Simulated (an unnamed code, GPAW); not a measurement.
AgRhO$_{2}$: GLLB-SC, run from Python

These are simulated results from GPAW 26.7.0, not measurements. The cell began as a database structure and was relaxed with r2SCAN in plane waves (unnamed code). It may be hypothetical. All runs are without spin polarisation.

Space group R-3m (No. 166), trigonal; conventional cell a = 3.074 Å, c = 18.686 Å, 12.75 Å³ an atom. Ag has 2 O at 2.10 Å; Rh has 6 O at 2.04 Å; O has 3 Rh at 2.04 Å and 1 Ag at 2.10 Å.

GLLB-SC is a model potential. Its fundamental gap is the Kohn-Sham gap plus a derivative discontinuity, which the script evaluates at the band edges among the listed k points. Its total energy isn't variational and serves nothing here.

run.py reads:

```python
import json
from ase import Atoms
from gpaw import GPAW, PW, FermiDirac

atoms = Atoms(['Ag', 'Rh', 'O', 'O'],
              cell=[[1.537235, 0.887523, 6.228757], [-1.537235, 0.887523, 6.228757], [-0.0, -1.775046, 6.228757]],
              scaled_positions=[[0.0, 0.0, 0.0], [0.5, 0.5, 0.5], [0.887421, 0.887421, 0.887421], [0.112579, 0.112579, 0.112579]],
              pbc=True)
calc = GPAW(mode=PW(400), xc='GLLBSC', kpts={'size': (6, 6, 6), 'gamma': True},
            occupations=FermiDirac(0.02), maxiter=100, legacy_gpaw=True, txt='gpaw.txt')
atoms.calc = calc
res = {'energy': atoms.get_potential_energy(force_consistent=True)}
res['electrons'] = calc.get_number_of_electrons()
res['k'] = calc.get_ibz_k_points().tolist()
res['levels'] = [calc.get_eigenvalues(kpt=i).tolist() for i in range(len(res['k']))]
points = [[0.0, 0.0, 0.0], [0.5, 0.5, 0.5], [0.819798, 0.180202, 0.5], [0.5, -0.180202, 0.180202], [0.5, 0.0, 0.0], [0.340101, -0.340101, 0.0], [0.659899, 0.0, 0.340101], [0.5, 0.0, 0.5], [-0.010417, 0.354167, -0.369792], [0.096354, 0.414063, 0.414062], [0.1, 0.4, 0.4]]
bands = calc.fixed_density(kpts=points, symmetry='off', nbands=round(res['electrons']) // 2 + 6, convergence={'bands': -2}, txt='bands.txt')
res['points'] = [bands.get_eigenvalues(kpt=i).tolist() for i in range(len(points))]
homo, lumo = bands.get_homo_lumo()
potential = calc.hamiltonian.xc.response.calculate_discontinuity_potential(homo, lumo)
res['discontinuity'] = bands.hamiltonian.xc.response.calculate_discontinuity(potential)
json.dump(res, open('results.json', 'w'))
print('free energy (eV):', round(res['energy'], 5))
```

Command: `python run.py`.

The log gpaw.txt, trimmed of paths, versions and times, then the last line on the terminal. An iter line gives the energy in eV and the logarithms of the changes of orbitals (plane waves alone) and density (c: converged):

```
___ ___ ___ _ _ _
 |   |   |_  | | | |

 | | | | | . | | | |

 |__ |  _|___|_____|  26.7.0
 |___|_|

Input parameters:
  kpts: {gamma: True,
         size: (6, 6, 6)}
  maxiter: 100
  mode: {ecut: 400.0,
         name: pw}
  occupations: {fixmagmom: False,
                name: fermi-dirac,
                width: 0.02}
  xc: GLLBSC

System changes: positions, numbers, cell, pbc, initial_charges, initial_magmoms

Initialize ...

species:
  Ag:
    name:    Silver
    Z:       47.0
    valence: 17
    core:    30
    charge:  0.0  # [|e|]
    compensation charges:
      type: gauss
      rc: 0.40  # [Å]
      lmax: 2
    cutoffs:
      filter: 2.35  # [Å]
      core: 2.19  # [Å]
    projectors
    | kind |    occ | energy [eV] | rcut [Å] |

    |------|--------|-------------|----------|

    |   5s |  1.000 |      -6.187 |    1.286 |

    |   4p |  6.000 |     -60.965 |    1.328 |

    |   5p |  0.000 |      -1.933 |    1.328 |

    |   4d | 10.000 |      -9.899 |    1.180 |

    |    s |        |      21.024 |    1.286 |

    |    d |        |      17.313 |    1.180 |

    Using partial waves for Ag as LCAO basis

  Rh:
    name:    Rhodium
    Z:       45.0
    valence: 15
    core:    30
    charge:  0.0  # [|e|]
    compensation charges:
      type: gauss
      rc: 0.38  # [Å]
      lmax: 2
    cutoffs:
      filter: 2.48  # [Å]
      core: 2.35  # [Å]
    projectors
    | kind |    occ | energy [eV] | rcut [Å] |

    |------|--------|-------------|----------|

    |   5s |  1.000 |      -6.307 |    1.270 |

    |   4p |  6.000 |     -52.554 |    1.381 |

    |   5p |  0.000 |      -2.240 |    1.381 |

    |   4d |  8.000 |      -8.276 |    1.244 |

    |    s |        |      20.904 |    1.270 |

    |    d |        |      18.935 |    1.244 |

    Using partial waves for Rh as LCAO basis

  O:
    name:    Oxygen
    Z:       8.0
    valence: 6
    core:    2
    charge:  0.0  # [|e|]
    compensation charges:
      type: gauss
      rc: 0.21  # [Å]
      lmax: 2
    cutoffs:
      filter: 1.17  # [Å]
      core: 0.83  # [Å]
    projectors
    | kind |    occ | energy [eV] | rcut [Å] |

    |------|--------|-------------|----------|

    |   2s |  2.000 |     -28.986 |    0.688 |

    |   2p |  4.000 |     -13.358 |    0.598 |

    |    s |        |      -1.774 |    0.688 |

    |    p |        |      13.853 |    0.598 |

    |    d |        |       0.000 |    0.619 |

    Using partial waves for O as LCAO basis

Reference energy: -278665.154516  # eV

Spin-paired calculation

Convergence criteria:
 Maximum [total energy] change in last 3 cyles: 0.0005 eV / valence electron
 Maximum integral of absolute [dens]ity change: 0.0001 electrons / valence electron
 Maximum integral of absolute [eigenst]ate change: 4e-08 eV^2 / valence electron
 Maximum number of scf [iter]ations: 100
 (Square brackets indicate name in SCF output, whereas a 'c' in
 the SCF output indicates the quantity has converged.)

Symmetries present (total): 4

  ( 1  0  0)  ( 0  1  0)  ( 0 -1  0)  (-1  0  0)
  ( 0  1  0)  ( 1  0  0)  (-1  0  0)  ( 0 -1  0)
  ( 0  0  1)  ( 0  0  1)  ( 0  0 -1)  ( 0  0 -1)

216 k-points: 6 x 6 x 6 Monkhorst-Pack grid + [1/12,1/12,1/12]
68 k-points in the irreducible part of the Brillouin zone
       k-points in crystal coordinates                weights
   0:     0.00000000    0.00000000    0.00000000          1/216
   1:     0.00000000    0.00000000    0.16666667          2/216
   2:     0.00000000    0.00000000    0.33333333          2/216
   3:     0.00000000    0.00000000    0.50000000          1/216
   4:     0.16666667   -0.16666667    0.00000000          2/216
   5:     0.16666667   -0.16666667    0.16666667          4/216
   6:     0.16666667   -0.16666667    0.33333333          4/216
   7:     0.16666667   -0.16666667    0.50000000          2/216
   8:     0.16666667    0.00000000   -0.33333333          4/216
   9:     0.16666667    0.00000000   -0.16666667          4/216
          ...
  67:     0.50000000    0.50000000    0.50000000          1/216

Wave functions: Plane wave expansion
  Cutoff energy: 400.000 eV
  Number of coefficients (min, max): 884, 942
  Pulay-stress correction: 0.000000 eV/Ang^3 (de/decut=0.000000)
  Using FFTW library
  ScaLapack parameters: grid=1x1, blocksize=None
  Wavefunction extrapolation:
    Improved wavefunction reuse through dual PAW basis

Occupation numbers: Fermi-Dirac:
  width: 0.0200  # eV

Eigensolver
   Davidson(niter=2)

Densities:
  Coarse grid: 30*30*30 grid
  Fine grid: 60*60*60 grid
  Total Charge: 0.000000

Density mixing:
  Method: separate
  Backend: msr1
  Linear mixing parameter: 0.05
  old densities: 10
  Width of damping distribution: 1.1
  Damping of long wavelength oscillations: 20

Hamiltonian:
  XC and Coulomb potentials evaluated on a 60*60*60 grid
  Using the GLLBSC Exchange-Correlation functional
  External potential:
    NoExternalPotential

XC parameters: GLLBSC functional being used consists of
  -----------------------------------------------------------------------
  | Weight | Module     | Description                                   |

  -----------------------------------------------------------------------
  |  1.000 | SCREENING  | GGA_X_PBE_SOL with 2 nearest neighbor stencil |

  |  1.000 | RESPONSE   | eps=0.0500 eV                                 |

  |  1.000 | XC         | GGA_C_PBE_SOL with 2 nearest neighbor stencil |

  -----------------------------------------------------------------------

Total number of cores used: 1

Number of atoms: 4
Number of atomic orbitals: 32
Number of bands in calculation: 31
Number of valence electrons: 44
Bands to converge: occupied

... initialized

Initializing position-dependent things.

Density initialized from atomic densities
Creating initial wave functions:
  31 bands from LCAO basis set
Positions:
   0 Ag     0.000000    0.000000    0.000000    ( 0.0000,  0.0000,  0.0000)
   1 Rh     0.000000    0.000000    9.343135    ( 0.0000,  0.0000,  0.0000)
   2 O     -0.000000    0.000000   16.582589    ( 0.0000,  0.0000,  0.0000)
   3 O      0.000000    0.000000    2.103682    ( 0.0000,  0.0000,  0.0000)

Unit cell:
           periodic     x           y           z      points  spacing
  1. axis:    yes    1.537235    0.887523    6.228757    30     0.0879
  2. axis:    yes   -1.537235    0.887523    6.228757    30     0.0879
  3. axis:    yes   -0.000000   -1.775046    6.228757    30     0.0879

  Lengths:   6.476743   6.476743   6.476743
  Angles:   27.460011  27.460011  27.460011

Effective grid spacing dv^(1/3) = 0.1236

iter:   1   -27.348687
iter:   2   -23.518447   -0.69  -1.23
iter:   3   -22.990547   -2.18  -1.38
iter:   4   -20.800886   -1.41  -1.44
iter:   5   -20.515102   -2.73  -1.86
iter:   6   -20.456332   -2.32  -1.88
iter:   7   -20.407266   -3.57  -2.39
iter:   8   -20.394567   -3.83  -2.45
iter:   9   -20.360042   -4.06  -2.55
iter:  10   -20.373889   -4.12  -2.79
iter:  11   -20.362659c  -4.91  -2.99
iter:  12   -20.368791c  -5.92  -3.60
iter:  13   -20.371468c  -5.91  -3.62
iter:  14   -20.371529c  -6.71  -4.26c
iter:  15   -20.371469c  -7.30  -4.28c
iter:  16   -20.371511c  -8.11c -4.73c

Converged after 16 iterations.

Energy contributions relative to reference atoms: (reference = -278665.154516)

Kinetic:        +21.937329
Potential:      -20.925951
External:        +0.000000
XC:             -20.979787
Entropy (-ST):   -0.000000
Local:           -0.403102
SIC:             +0.000000
--------------------------
Free energy:    -20.371511
Extrapolated:   -20.371511

GLLBSC response reference energy: 4.51317 eV (from HOMO)

Showing only first 2 kpts
 Kpt  Band  Eigenvalues  Occupancy
  0    20      2.91788    2.00000
  0    21      3.63785    2.00000
  0    22      6.10732    0.00000
  0    23      7.97980    0.00000

  1    20      3.61802    2.00000
  1    21      3.79320    2.00000
  1    22      6.44166    0.00000
  1    23      7.30865    0.00000

Fermi level: 5.10131

Gap: 1.042 eV
Transition (v -> c):
  (s=0, k=20, n=21, [0.33, -0.33, 0.00]) -> (s=0, k=57, n=22, [0.50, 0.17, 0.50])
Direct/indirect transitions are different
Direct gap: 1.303 eV
Transition at: (s=0, k=34, n=21, [0.33, 0.00, 0.33])

free energy (eV): -20.37151
```

The gap in the log is over the mesh alone; results.json adds the listed points. GLLB-SC gives a gap of 1.29 eV (0.921 eV Kohn-Sham over the listed points plus 0.369 eV discontinuity). On the same cell, plane-wave PBE (unnamed code, 10×10×10 k points and the special points) gives a gap of 0.47 eV and r2SCAN a gap of 0.86 eV; on shared hosts these took about 9.9 and 23 core-seconds on the 4-atom cell. Semilocal gaps usually lie below measured ones.

Spin-orbit coupling is left out.
